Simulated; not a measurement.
# KScBP2HO9: Electric field gradients

The cell is a measured structure from the Crystallography Open Database (COD), ions relaxed with PBE at fixed cell.

Space group P-1 (No. 2); a = 5.2696, b = 8.2739, c = 8.3890 Å, α = 88.22°, β = 79.70°, γ = 86.67°.

```csv
site,Wyckoff,site symmetry,x,y,z
K,2i,1,0.7201,0.3226,0.1179
Sc,2i,1,0.2784,0.1965,0.8009
B,2i,1,0.1060,0.2679,0.4400
H,2i,1,0.4055,0.1194,0.4768
P9,2i,1,0.1948,0.5733,0.3004
P11,2i,1,0.2132,0.0591,0.1918
O13,2i,1,0.0339,0.4104,0.7906
O15,2i,1,0.0250,0.1527,0.3312
O17,2i,1,0.0676,0.9171,0.1493
O19,2i,1,0.1324,0.6638,0.4651
O21,2i,1,0.2764,0.1789,0.0469
O23,2i,1,0.2619,0.3915,0.3396
O25,2i,1,0.2742,0.1877,0.5444
O27,2i,1,0.4421,0.6342,0.1992
O29,2i,1,0.4650,0.0055,0.2546
```

One atom of each set is listed.

All values are calculated (DFT, PBE, plane waves and PAW, scalar-relativistic, 420 eV cutoff, Γ-centred 4×3×3 k-points, Fermi–Dirac smearing 0.02 eV), not measured.

Conventions: |V_zz| ≥ |V_yy| ≥ |V_xx|, η = (V_xx − V_yy)/V_zz, C_Q = eQV_zz/h.

39K: I = 3/2, Q = 60.30 mb; ⁴⁵Sc: I = 7/2, Q = -220.0 mb; 11B: I = 3/2, Q = 40.59 mb; H-2: I = 1, Q = 2.858 mb; O-17: I = 5/2, Q = -25.58 mb. Q values from Pyykkö, Mol. Phys. 116, 1328 (2018).

(1) What field gradients does the calculation give at each kind of site?

Answers

(1) 

```json
{"site": "K", "atoms": "2", "first shell": "10 O at 2.81–3.11 Å", "V_xx, V_yy, V_zz (10²¹ V/m²)": "-0.070, -0.91, 0.98", "η": "0.86", "C_Q (MHz)": "1.42"}
{"site": "Sc", "atoms": "2", "first shell": "6 O at 2.06–2.16 Å", "V_xx, V_yy, V_zz (10²¹ V/m²)": "-0.21, -0.98, 1.19", "η": "0.65", "C_Q (MHz)": "-6.33"}
{"site": "B", "atoms": "2", "first shell": "4 O at 1.46–1.49 Å", "V_xx, V_yy, V_zz (10²¹ V/m²)": "-0.087, -0.20, 0.29", "η": "0.40", "C_Q (MHz)": "0.286"}
{"site": "H", "atoms": "2", "first shell": "1 O at 0.98 Å; also 1 O at 2.08 Å", "V_xx, V_yy, V_zz (10²¹ V/m²)": "-1.71, -2.15, 3.87", "η": "0.11", "C_Q (MHz)": "0.267"}
{"site": "P9", "atoms": "2", "first shell": "4 O at 1.53–1.57 Å", "V_xx, V_yy, V_zz (10²¹ V/m²)": "-0.064, -2.33, 2.39", "η": "0.95", "C_Q (MHz)": "–"}
{"site": "P11", "atoms": "2", "first shell": "4 O at 1.52–1.58 Å", "V_xx, V_yy, V_zz (10²¹ V/m²)": "-0.81, -1.49, 2.30", "η": "0.29", "C_Q (MHz)": "–"}
{"site": "O13", "atoms": "2", "first shell": "1 P at 1.53 Å, 1 Sc at 2.14 Å, angle 125°; also 2 K at 2.82–3.03 Å", "V_xx, V_yy, V_zz (10²¹ V/m²)": "-3.25, -5.31, 8.56", "η": "0.24", "C_Q (MHz)": "-5.29"}
{"site": "O15", "atoms": "2", "first shell": "1 B at 1.47 Å, 1 P at 1.58 Å, angle 125°; also 1 K at 2.89 Å", "V_xx, V_yy, V_zz (10²¹ V/m²)": "-2.29, -9.09, 11.38", "η": "0.60", "C_Q (MHz)": "-7.04"}
{"site": "O17", "atoms": "2", "first shell": "1 P at 1.52 Å, 1 Sc at 2.07 Å, angle 145°; also 1 K at 3.05 Å", "V_xx, V_yy, V_zz (10²¹ V/m²)": "-3.72, -5.43, 9.14", "η": "0.19", "C_Q (MHz)": "-5.65"}
{"site": "O19", "atoms": "2", "first shell": "1 B at 1.46 Å, 1 P at 1.57 Å, angle 133°", "V_xx, V_yy, V_zz (10²¹ V/m²)": "-3.88, -8.42, 12.30", "η": "0.37", "C_Q (MHz)": "-7.61"}
{"site": "O21", "atoms": "2", "first shell": "1 P at 1.55 Å, 1 Sc at 2.06 Å, angle 141°; also 2 K at 2.85–3.06 Å", "V_xx, V_yy, V_zz (10²¹ V/m²)": "-3.95, -4.92, 8.87", "η": "0.11", "C_Q (MHz)": "-5.48"}
{"site": "O23", "atoms": "2", "first shell": "1 B at 1.49 Å, 1 P at 1.56 Å, angle 131°; also 1 K at 2.81 Å", "V_xx, V_yy, V_zz (10²¹ V/m²)": "-3.09, -8.78, 11.87", "η": "0.48", "C_Q (MHz)": "-7.34"}
{"site": "O25", "atoms": "2", "first shell": "1 H at 0.98 Å, 1 B at 1.47 Å, 1 Sc at 2.16 Å", "V_xx, V_yy, V_zz (10²¹ V/m²)": "0.98, 11.84, -12.82", "η": "0.85", "C_Q (MHz)": "7.93"}
{"site": "O27", "atoms": "2", "first shell": "1 P at 1.53 Å, 1 Sc at 2.09 Å, angle 142°; also 2 K at 2.93–2.94 Å", "V_xx, V_yy, V_zz (10²¹ V/m²)": "-3.41, -5.62, 9.04", "η": "0.25", "C_Q (MHz)": "-5.59"}
{"site": "O29", "atoms": "2", "first shell": "1 P at 1.55 Å, 1 Sc at 2.10 Å; also 1 H at 2.08 Å, 1 K at 3.11 Å", "V_xx, V_yy, V_zz (10²¹ V/m²)": "-3.11, -5.51, 8.62", "η": "0.28", "C_Q (MHz)": "-5.33"}
```

At O13, O17, O21, O27 and O29 V_zz points along the shorter of its two bonds, to P (within 5°) in each case. At O15, O19 and O23 V_zz runs parallel to the line that joins its two neighbours (within 7°) in each case. At H V_zz points along its bond to O (within 2°).

P has no stable isotope with a ground-state quadrupole moment in the table, so no C_Q is given.

Where η is near 1 the sign of V_zz means little.

Timing: the run behind this (30 atoms in its input) needed 5.1 min on one thread of Intel Xeon Platinum 8559C (Emerald Rapids). The command was `dft run input.yaml --threads 1 --pin off --max-ram 3072MiB --backend cpu --events-out ev --progress --plain --runs-dir out`. The host was shared, and the program was a development build.
